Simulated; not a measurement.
LaTe: one input, then a changed one

Structure from Materials Project entry mp-1560 (possibly hypothetical), not relaxed further. The listed cell was then made from it by scaling, straining or moving an atom.

First run: DFT, r2SCAN, all-electron LAPW, scalar-relativistic.

Command: `dft run input.yaml --threads 1 --pin off --max-ram 2048MiB --backend cpu --events-out ev --progress --plain --runs-dir out` The run took 15 s on 1 thread of Arm Neoverse V1 (shared host), peak memory 0.39 GiB.

```yaml
crystal:
  lattice:
    - [0.0, 3.2792825631, 3.2792825631]
    - [3.2792825631, 0.0, 3.2792825631]
    - [3.2792825631, 3.2792825631, 0.0]
  atoms:
    - { symbol: La, position: [0.0, 0.0, 0.0] }
    - { symbol: Te, position: [0.5, 0.5, 0.5] }
kpoints:
  mp_grid: { grid: [9, 9, 9] }
scf:
  occupations: { method: fermi_dirac, width: 0.05 }
hamiltonian:
  xc: r2scan
  pseudopotentials: { kind: all_electron, lapw: { basis_error: 0.001 } }
output:
  forces: true
  stress: true
  eigenvalues: true
```

Result: converged; pressure -1.58 GPa; 11 SCF iterations.

No spin–orbit coupling, which matters for the heavy atoms here.

The input is then changed:

```diff
@@ -5,10 +5,11 @@
     - [3.2792825631, 3.2792825631, 0.0]
   atoms:
-    - { symbol: La, position: [0.0, 0.0, 0.0] }
-    - { symbol: Te, position: [0.5, 0.5, 0.5] }
+    - { symbol: La, position: [0.0, 0.0, 0.0], spin: -1.0 }
+    - { symbol: Te, position: [0.5, 0.5, 0.5], spin: -4.0 }
 kpoints:
-  mp_grid: { grid: [9, 9, 9] }
+  mp_grid: { grid: [3, 3, 3] }
 scf:
   occupations: { method: fermi_dirac, width: 0.05 }
+  n_extra_bands: 4
 hamiltonian:
   xc: r2scan
@@ -18,3 +19,5 @@
   stress: true
   eigenvalues: true
+magnetization:
+  spin_polarized: true
```

Predict the outcome of the changed run.

It converged; pressure -1.21 GPa; moment -0.24 μB; 18 SCF iterations.
